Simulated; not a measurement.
NiI2 (R-3m); collinear moments without spin–orbit coupling.

```
Ni I
1.0
     1.94600    1.12352    6.54467
    -1.94600    1.12352    6.54467
     0.00000   -2.24705    6.54467
Ni I
1 2
Direct
  0.00000 0.00000 0.00000
  0.25000 0.25000 0.25000
  0.75000 0.75000 0.75000
```

The source of the geometry is a structure as deposited in COD (the entry's cell lengths or inner coordinates differ somewhat from later room-temperature determinations); atoms and cell stay fixed.

Settings: PBE, 9×9×9 k mesh, Fermi–Dirac smearing of 0.025 eV. PAW means the program on its default frozen-core files. Site moments are integrated in spheres about the atoms. Start moments (μB): Ni1 1.5.

The self-consistent cycle went as follows.

```tsv
iteration	Harris–Foulkes energy less the last (meV)	density residual (eV)	M (μB)	∫|m| (μB)
1	-7275.094	4.8e+01	0.2015	0.2233
2	-1123.317	3.6e+00	0.9771	0.9875
3	-417.092	4.0e+00	0.8606	0.8787
4	-424.463	6.5e+00	1.9470	1.9584
5	460.085	1.7e-01	1.8708	1.8945
6	49.632	3.2e+00	1.4648	1.5007
7	127.633	6.4e-01	1.7314	1.7653
8	-13.169	9.2e-01	1.7147	1.7667
9	37.227	2.5e-02	1.8726	1.9227
10	43.126	1.4e-03	1.9260	1.9799
11	33.021	2.3e-02	1.9235	1.9799
12	18.761	2.0e-03	1.9560	2.0136
13	6.424	3.8e-03	1.9586	2.0183
14	-1.271	1.5e-02	1.9869	2.0511
15	-0.099	1.6e-03	1.9832	2.0480
16	0.020	1.2e-05	1.9815	2.0470
17	0.004	9.2e-06	1.9814	2.0474
18	0.002	1.2e-06	1.9816	2.0476
19	0.000	6.6e-07	1.9815	2.0476
20	0.000	1.6e-07	1.9816	2.0477
21	0.000	2.4e-09	1.9816	2.0477
```

Site moments (μB): Ni1 1.28, I2 0.23, I3 0.23. Cell moment 1.98 μB.

The runs typed with the search for lower states off end where their start leads. None of this fixes the real material's magnetic order: only patterns that fit the cell were computed, at zero temperature, with a functional that can overstate moments.

Cost: the run behind this (3 atoms in its input) took 29 s of wall time on 2 threads of Arm Neoverse V1, with a peak memory of 0.6 GiB. Command: `dft run input.yaml --threads 2 --pin off --max-ram 6144MiB --backend cpu --events-out ev --progress --plain --runs-dir out`. The host was shared with other jobs. The program was a development build.
